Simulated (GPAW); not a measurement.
Crystal: SmS.

```
Sm S
1.0
     0.00000    2.94000    2.94000
     2.94000    0.00000    2.94000
     2.94000    2.94000    0.00000
Sm S
1 1
Cartesian
  2.9400 2.9400 2.9400
  0.0000 0.0000 0.0000
```

Base run:

- Program: GPAW 26.7.0
- Functional: PBE
- Potentials or basis: GPAW PAW data sets (gpaw-data 1.2.1)
- Cutoff: 800 eV
- Basis: pw
- k mesh: 8 × 8 × 8
- Occupations: fermi-dirac, width 0.05 eV
- Spin: collinear spin, ferromagnetic start
- Starting moments: [3.75, 0.0] μB
- Fixed moment: 3.75 μB

Its results: pressure -6.1 GPa; site moments Sm +4.22; S -0.06 μB.

Problem. After a change of settings the same cell gave: pressure -5.0 GPa; site moments Sm +1.40; S -0.01 μB. Which change was it?
A. fixed moment from 3.75 μB to 1.25 μB; moments at the start from [3.75, 0.0] to [1.25, 0.0]
B. fixed moment from 3.75 μB to 5 μB; moments at the start from [3.75, 0.0] to [5.0, 0.0]
C. fixed moment from 3.75 μB to none; moments at the start from [3.75, 0.0] to [6.5, 0.0]
D. fixed moment from 3.75 μB to 6.25 μB; moments at the start from [3.75, 0.0] to [6.25, 0.0]

Solution. A.

Caveats: one-centre terms of the f shell are cut off; the magnetic or orbital state may not be the lowest; the total moment is fixed, so each spin has its own Fermi level.

Run times: 6 timed runs behind this (PBE single point; inputs of 2 atoms) took 63 s to 1.9 min of wall time each (median 94 s), on one thread of AMD EPYC 7R43 (Zen 3) or Intel Xeon 6975P-C (Granite Rapids). The hosts were shared with other jobs, which can slow a run.
